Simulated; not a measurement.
## ThNi2B2C

Computed with an electronic-structure code (plane waves, PAW, 420 eV cutoff): PBE, scalar-relativistic, collinear spin, 12×12×12 k-mesh, Gaussian smearing of 0.05 eV; PAW files: the program's generated set soft_2.

```yaml
crystal:
  lattice:
    - [-1.84897, 1.84897, 5.07656]
    - [1.84897, -1.84897, 5.07656]
    - [1.84897, 1.84897, -5.07656]
  atoms:
    - { symbol: B, position: [0.14862, 0.14862, 0.00000] }
    - { symbol: B, position: [0.85138, 0.85138, 0.00000] }
    - { symbol: C, position: [0.00000, 0.00000, 0.00000] }
    - { symbol: Ni, position: [0.75000, 0.25000, 0.50000] }
    - { symbol: Ni, position: [0.25000, 0.75000, 0.50000] }
    - { symbol: Th, position: [0.50000, 0.50000, 0.00000] }
```

The chain of runs began from a structure of the Materials Project database, expanded in volume; all values here are this work's own. Such entries can be computed or ordered models and not known phases.

Magnetic state: non-magnetic, site spin moments none.

Path: Γ–X–P–N–Γ–M–S | S0–Γ | X–R | G–M, with Γ = (0.000, 0.000, 0.000), X = (0.000, 0.000, 0.500), P = (0.250, 0.250, 0.250), N = (0.000, 0.500, 0.000), M = (0.500, 0.500, -0.500), S = (0.283, 0.717, -0.283), S0 = (-0.283, 0.283, 0.283), R = (-0.066, 0.066, 0.500), G = (0.500, 0.500, -0.066) in reciprocal vectors of the calculation's cell.

Problem. Is it a metal or an insulator, and if it has a gap, where are the band edges on this path?

Solution. A metal: bands cross the Fermi level.

Levels between -4 and 4 eV from the Fermi level at the path's named points (both spins alike):
| point | below E_F (eV) | above E_F (eV) |
| --- | --- | --- |
| Γ | -3.98 -3.98 -3.25 -2.50 -2.50 -2.39 -1.99 -1.74 -1.74 -1.41 -1.23 -1.20 -1.20 -0.65 | 1.48 2.06 2.94 2.95 3.16 3.16 3.91 |
| X | -3.55 -3.24 -3.13 -3.12 -2.61 -2.46 -2.12 -1.80 -1.49 -1.49 -1.44 -0.96 -0.24 | 0.59 1.26 2.59 2.61 3.21 3.29 3.35 |
| P | -3.74 -3.15 -3.15 -3.02 -2.56 -2.56 -2.12 -1.59 -1.59 -1.50 -1.49 -0.52 -0.52 | 0.84 0.84 2.60 2.60 3.21 3.29 3.31 |
| N | -3.31 -3.21 -2.56 -2.42 -2.33 -2.24 -2.11 -2.02 -1.99 -1.68 | 0.41 1.28 1.40 2.06 2.68 3.00 3.10 3.20 3.35 3.75 |
| M | -3.87 -3.87 -3.52 -3.52 -3.25 -2.83 -1.94 -1.58 -1.28 -1.28 -1.23 -0.65 | 0.03 0.58 0.58 1.66 2.60 2.60 2.99 3.01 3.73 3.80 3.80 |
| S and S0 | -3.43 -3.18 -2.77 -2.58 -2.16 -2.12 -2.05 -1.91 -1.84 -1.72 | 0.38 0.90 1.45 1.94 2.58 2.79 3.30 3.34 3.38 3.78 |
| R and G | -3.68 -3.37 -3.27 -3.12 -2.55 -2.46 -2.18 -1.86 -1.51 -1.50 -1.32 -0.96 -0.10 | 0.59 1.17 2.53 2.60 3.20 3.28 3.33 |

These numbers lack spin–orbit coupling.

The run behind this (6 atoms in its input, 2 SCF iterations) needed 69 s (wall time) on 4 threads of Arm Neoverse V2, with a peak memory of 1.9 GiB. Launch command: `dft run input.yaml --threads 4 --pin off --max-ram 6144MiB --backend cpu --events-out ev --progress --plain --runs-dir out`. The host was shared with other jobs. The program was a development build.
